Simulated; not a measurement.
# MnRh (Pm-3m): further runs, part 2 of 2

The steps go on from the part before.

## 4. Relaxation of cell and atoms, BLYP, collinear spin, ferromagnetic start

input.yaml reads:

```yaml
crystal:
  lattice:
    - [3.044, 0.0, 0.0]
    - [0.0, 3.044, 0.0]
    - [0.0, 0.0, 3.044]
  atoms:
    - { symbol: Rh, position: [0.5, 0.5, 0.5], spin: 0.6 }
    - { symbol: Mn, position: [0.0, 0.0, 0.0], spin: 4.0 }
hamiltonian:
  xc: blyp
  pseudopotentials: { kind: paw }
magnetization:
  spin_polarized: true
kpoints:
  mp_grid: { grid: [9, 9, 9] }
scf:
  occupations: { method: fermi_dirac, width: 0.05 }
output:
  forces: true
  stress: true
  eigenvalues: true
relax:
  f_tol: 0.01
  max_steps: 40
  cell: { stress_tol: 0.05 }
```

Potentials or basis: built-in PAW.

Command:

```sh
dft run input.yaml --threads 2 --pin off --max-ram 5632MiB --backend cpu --events-out ev --progress --plain --runs-dir out
```

Output:

```text
Warning: RAYON_NUM_THREADS=2 ignored (pool sized by the plan → 2); use --threads N
Engine: dft, x86_64-unknown-linux-gnu
Pseudopotentials: kind: paw
Pseudopotential: Rh, paw, valence charge 17, recommended cutoff 420 eV (normal), Rh.paw
Pseudopotential: Mn, paw, valence charge 15, recommended cutoff 420 eV (normal), Mn.paw
Functional definition: BLYP
  parameter beta = 0.0042
  parameter a = 0.04918
  parameter b = 0.132
  parameter c = 0.2533
  parameter d = 0.349
  exchange = b88_x(beta = beta)
  correlation = lyp_c(a = a, b = b, c = c, d = d)
Crystal: 2 atoms, lattice volume = 28.206 Å³
Basis set: ecut = 420 eV, 515 PW (Γ), exchange–correlation on 48×48×48 points (8 copies of the dense FFT grid, shifted against one another)
Bands: 23, of which v1, the nominal top of the filled ones, is band 16 counted from 1 (15 counted from 0)
Symmetry: 48 space group operations
Space group: Pm-3m (ITA 221), of the structure as read, at distance tolerance 3.0e-5 Å
Magnetic group: BNS 221.92 (UNI 1594), of the structure as read, at distance tolerance 3.0e-5 Å
k-points: 35 of 729
[... 101 lines left out ...]
  E_kinetic    = 874.803340
  E_local      = -3551.405762  (includes V_loc(G=0)·N_el)
  E_nonlocal   = 600.827038
  E_hartree    = 1361.018975
  E_xc         = -329.352123
  E_vxc        = -414.972948  (∫ρ·V_xc dr)
  E_paw        = -4916.957022  (= ΣΔE_a)
  E_vpaw       = -571.863204  (= ΣTr[D̂ρ^β])
  E_aug_tail   = 0.000795  (compensation charges beyond the density's cutoff)
  E_ewald      = -4362.617972
  E_core_change = 0.100454  (= ΣΔE_core)
  E_smearing   = -0.016693  (= −TS)
  E_closure    = -0.000000  (closes the sum)
  Σ components = -10323.598969   (vs F -10323.598969, Δ=0.00e0)
--- Forces (eV/Å), atoms counted from 1 ---
  atom   1  Rh     0.00000000     0.00000000     0.00000000
  atom   2  Mn     0.00000000     0.00000000     0.00000000
  max |Σ_I F_I| component: 8.52e-29 eV/Å
--- Stress (GPa, compression-positive) ---
        0.008583      -0.000000      -0.000000
       -0.000000       0.008583      -0.000000
       -0.000000      -0.000000       0.008583
  P = ⅓ Tr σ = 0.0086 GPa (0.086 kbar)
--- Band table (eV; the first three rows and the last of 70) ---
  k-point 0 ↑: bands = ["-62.7443", "-60.3658", "-31.5424", "-31.5424", "-31.5424", "-28.2181", "-28.2181", "-28.2181", "10.5627", "13.0645", "13.0645", "15.4421", "15.4421", "15.4421", "16.8652", "16.8652", "18.1886", "18.1886", "18.1886", "26.4865", "26.4865", "26.4865", "33.6401"]
  k-point 1 ↑: bands = ["-62.7439", "-60.3653", "-31.5463", "-31.5414", "-31.5414", "-28.2299", "-28.2181", "-28.2181", "10.7935", "13.1666", "13.1969", "15.4435", "15.4435", "15.5143", "16.7415", "16.9141", "17.9357", "17.9357", "18.1010", "25.3220", "26.9937", "26.9937", "33.4541"]
  k-point 2 ↑: bands = ["-62.7427", "-60.3640", "-31.5560", "-31.5389", "-31.5389", "-28.2598", "-28.2181", "-28.2181", "11.4498", "13.4640", "13.5390", "15.4669", "15.4669", "15.7229", "16.3880", "17.0520", "17.3476", "17.3476", "17.8534", "23.0835", "28.3332", "28.3332", "33.0061"]
  k-point 34 ↓: bands = ["-59.9042", "-58.9280", "-27.9362", "-27.9027", "-27.9027", "-27.8218", "-27.8218", "-27.7880", "14.4687", "14.5732", "14.5732", "17.0957", "17.0957", "17.1441", "18.4880", "18.4880", "20.4008", "20.4008", "25.1487", "26.4780", "26.4780", "26.7263", "27.9588"]
--- Relaxed structure (4 steps of the walk, 4 accepted, 1 SCFs on fresh bases) ---
  F+E_penalty+E_count = -10323.59896930 eV   max|allowed force component| = 4.155e-29 eV/Å   (the final SCF, on the basis selected at the relaxed cell)
  cell:  # Å, volume = 29.2689 Å³
    - [3.081784486358345, 1.0211441059303156e-33, -6.479951792052886e-34]
    - [1.0211441059303156e-33, 3.081784486358345, -6.419766481290786e-35]
    - [-1.2899718273343674e-33, -6.419766481290786e-35, 3.081784486358345]
  atoms:
    - { symbol: Rh, position: [0.49999999999999994, 0.49999999999999994, 0.49999999999999994] }
    - { symbol: Mn, position: [-8.691460888184168e-48, 2.7186203120203078e-36, 2.6362378783224317e-36] }
```

Run time: 26 s. Hardware: 2 threads of Intel Xeon at 2.50GHz (Skylake/Cascade Lake), shared host; peak memory 0.39 GiB.

What came out:

* Free energy: -10323.5990 eV
* Relaxed volume: 14.63 Å³/atom
* Relaxed cell: a = 3.082 Å, b = 3.082 Å, c = 3.082 Å, α = 90.00°, β = 90.00°, γ = 90.00°
* Space group after relaxing (to 0.05 Å): Pm-3m (No. 221)
* Energy gained by relaxing: 10.4 meV/atom
* Ionic steps: 5
* Pressure after relaxing: 0.0 GPa
* Band gap on the k mesh: none (metal or under the smearing width)
* Net moment: 4.10 μB per cell
* Absolute moment: 4.17 μB per cell
* Site moments: Rh +0.53; Mn +3.50 μB

Step by step:
```tsv
step	energy change (eV)	largest force (eV/Å)	volume (Å³)
1	0.0000	0.0000	28.21
2	-0.0185	0.0000	29.58
3	-0.0203	0.0000	29.29
4	-0.0203	0.0000	29.27
5	-0.0208	0.0000	29.27
```

Final structure:
```
Rh Mn
1.0
     3.08178    0.00000    0.00000
     0.00000    3.08178    0.00000
     0.00000    0.00000    3.08178
Rh Mn
1 1
Direct
  0.50000 0.50000 0.50000
  0.00000 0.00000 0.00000
```

Levels at points of the mesh, in eV from the Fermi level:
Spin up:
```
           k point  band 15  band 16  band 17  band 18  band 19  band 20  band 21  band 22
(0.00, 0.00, 0.00)    -1.09    -1.09     0.24     0.24     0.24     8.53     8.53     8.53
```
Spin down:
| k point | band 11 | band 12 | band 13 | band 14 | band 15 | band 16 | band 17 | band 18 |
| --- | --- | --- | --- | --- | --- | --- | --- | --- |
| (0.00, 0.00, 0.00) | -3.88 | -1.37 | -1.37 | -1.37 | 1.58 | 1.58 | 2.43 | 2.43 |

Caveat: the plane-wave basis is chosen anew once the cell has moved, so the energies of steps on either side of that aren't comparable; the PAW data sets come from PBE, with cores solved anew for the run's functional, which leaves a small shift of forces and pressure. BLYP gives volumes clearly too large for solids.

## 5. Single point, PBE, collinear spin, ferromagnetic start

Edit input.yaml of step 4 so:

```diff
@@ -9,3 +9,3 @@
 hamiltonian:
-  xc: blyp
+  xc: pbe
   pseudopotentials: { kind: paw }
@@ -16,3 +16,3 @@
 scf:
-  occupations: { method: fermi_dirac, width: 0.05 }
+  occupations: { method: gaussian, width: 0.012 }
 output:
@@ -21,5 +21 @@
   eigenvalues: true
-relax:
-  f_tol: 0.01
-  max_steps: 40
-  cell: { stress_tol: 0.05 }
```

Potentials or basis: built-in PAW.

Command:

```sh
dft run input.yaml --threads 2 --pin off --max-ram 5632MiB --backend cpu --events-out ev --progress --plain --runs-dir out
```

Output:

```text
Warning: RAYON_NUM_THREADS=2 ignored (pool sized by the plan → 2); use --threads N
[... 4 set-up lines as earlier in the session ...]
Functional definition: PBE
  parameter kappa = 0.804
  parameter beta = 0.06672455060314922
  exchange = pbe_x(kappa = kappa, mu = beta*pi^2/3)
  correlation = pbe_c(beta = beta)
Crystal: 2 atoms, lattice volume = 28.206 Å³
Basis set: ecut = 420 eV, 515 PW (Γ), exchange–correlation on 48×48×48 points (8 copies of the dense FFT grid, shifted against one another)
Bands: 23, of which v1, the nominal top of the filled ones, is band 16 counted from 1 (15 counted from 0)
[... 2 set-up lines as earlier in the session ...]
Magnetic group: BNS 221.92 (UNI 1594), of the structure as read, at distance tolerance 3.0e-5 Å
k-points: 35 of 729
[... 5 set-up lines as earlier in the session ...]
[... 23 lines left out ...]
Free energy (F): -10302.037558 eV
Harris-Foulkes:  -10302.037558 eV  (|F-HF|=1.15e-8)
Internal energy: -10302.037386 eV  (E = F + TS)
E sigma→0 (E₀):  -10302.037472 eV
Entropy (-TS):   -0.000171 eV (-0.086 meV/atom)
Fermi energy:    18.344226 eV
--- Per-component energies (eV) ---
  E_band       = -333.159649
  E_kinetic    = 874.135583
  E_local      = -3460.300352  (includes V_loc(G=0)·N_el)
  E_nonlocal   = 600.937565
  E_hartree    = 1323.676595
  E_xc         = -334.478494
  E_vxc        = -422.548995  (∫ρ·V_xc dr)
  E_paw        = -4889.238978  (= ΣΔE_a)
  E_vpaw       = -572.735432  (= ΣTr[D̂ρ^β])
  E_aug_tail   = 0.000860  (compensation charges beyond the density's cutoff)
  E_ewald      = -4416.770166
  E_smearing   = -0.000171  (= −TS)
  E_closure    = 0.000000  (closes the sum)
  Σ components = -10302.037558   (vs F -10302.037558, Δ=0.00e0)
--- Forces (eV/Å), atoms counted from 1 ---
  atom   1  Rh    -0.00000000    -0.00000000    -0.00000000
  atom   2  Mn    -0.00000000    -0.00000000     0.00000000
  max |Σ_I F_I| component: 1.41e-29 eV/Å
--- Stress (GPa, compression-positive) ---
       -1.984618       0.000000       0.000000
        0.000000      -1.984618       0.000000
        0.000000       0.000000      -1.984618
  P = ⅓ Tr σ = -1.9846 GPa (-19.846 kbar)
--- Band table (eV; the first three rows and the last of 70) ---
  k-point 0 ↑: bands = ["-62.5807", "-60.1311", "-31.2964", "-31.2964", "-31.2964", "-27.9766", "-27.9766", "-27.9766", "10.5023", "13.0988", "13.0988", "15.7098", "15.7098", "15.7098", "17.2084", "17.2084", "18.6124", "18.6124", "18.6124", "26.8906", "26.8906", "26.8906", "34.0129"]
  k-point 1 ↑: bands = ["-62.5801", "-60.1305", "-31.3009", "-31.2952", "-31.2952", "-27.9904", "-27.9767", "-27.9767", "10.7399", "13.2076", "13.2381", "15.7091", "15.7091", "15.7860", "17.0728", "17.2617", "18.3371", "18.3371", "18.5190", "25.7266", "27.4274", "27.4274", "33.7941"]
  k-point 2 ↑: bands = ["-62.5787", "-60.1290", "-31.3122", "-31.2921", "-31.2921", "-28.0253", "-27.9769", "-27.9769", "11.4149", "13.5248", "13.5967", "15.7282", "15.7282", "16.0065", "16.6864", "17.4117", "17.7035", "17.7035", "18.2549", "23.4735", "28.8324", "28.8324", "33.2855"]
  k-point 34 ↓: bands = ["-59.6640", "-58.7334", "-27.6767", "-27.6398", "-27.6398", "-27.5454", "-27.5454", "-27.5082", "14.6090", "14.7153", "14.7153", "17.3861", "17.3861", "17.4314", "18.9125", "18.9125", "20.9643", "20.9643", "25.6875", "26.9727", "26.9727", "27.5576", "28.7950"]
```

It took 6.5 s on 2 threads of Intel Xeon at 2.50GHz (Skylake/Cascade Lake), shared host; peak memory 0.37 GiB.

What came out:

```
Free energy            : -10302.0376 eV
Pressure               : -2.0 GPa
Band gap on the k mesh : none (metal or under the smearing width)
Net moment             : 4.10 μB per cell
Absolute moment        : 4.16 μB per cell
Site moments           : Rh +0.53; Mn +3.47 μB
```

Levels at points of the mesh, in eV from the Fermi level:
Spin up:
| k point | band 15 | band 16 | band 17 | band 18 | band 19 | band 20 | band 21 | band 22 |
| --- | --- | --- | --- | --- | --- | --- | --- | --- |
| (0.00, 0.00, 0.00) | -1.14 | -1.14 | 0.27 | 0.27 | 0.27 | 8.55 | 8.55 | 8.55 |
Spin down:
| k point | band 10 | band 11 | band 12 | band 13 | band 14 | band 15 | band 16 | band 17 | band 18 | band 19 |
| --- | --- | --- | --- | --- | --- | --- | --- | --- | --- | --- |
| (0.00, 0.00, 0.00) | -4.17 | -4.17 | -1.45 | -1.45 | -1.45 | 1.67 | 1.67 | 2.56 | 2.56 | 2.56 |

## 6. Summary

```csv
task,level,cell,smearing,gap on the mesh (eV),pressure (GPa),moment (μB),relaxed volume (Å³/atom)
relaxation of cell and atoms,PBEsol+D3(BJ),relaxed,fermi-dirac 0.05 eV,none,0.0,4.00,13.00
relaxation of cell and atoms,PBEsol,relaxed,fermi-dirac 0.05 eV,none,0.0,4.03,13.33
relaxation of cell and atoms,BLYP,relaxed,fermi-dirac 0.05 eV,none,0.0,4.10,14.63
single point,PBE,as given,gaussian 0.012 eV,none,-2.0,4.10,-
```

Alike in all rows: potentials or basis built-in PAW; spin collinear, ferromagnetic start; k mesh 9 × 9 × 9; cutoff (eV) 420.

Caveats: the plane-wave basis is chosen anew once the cell has moved, so the energies of steps on either side of that aren't comparable (some runs); the PAW data sets come from PBE, with cores solved anew for the run's functional, which leaves a small shift of forces and pressure (some runs); pairwise dispersion overbinds metals, which lowers pressure and volume (some runs).

Total energies depend on the potentials used, so only differences within one code and one set of settings carry meaning.
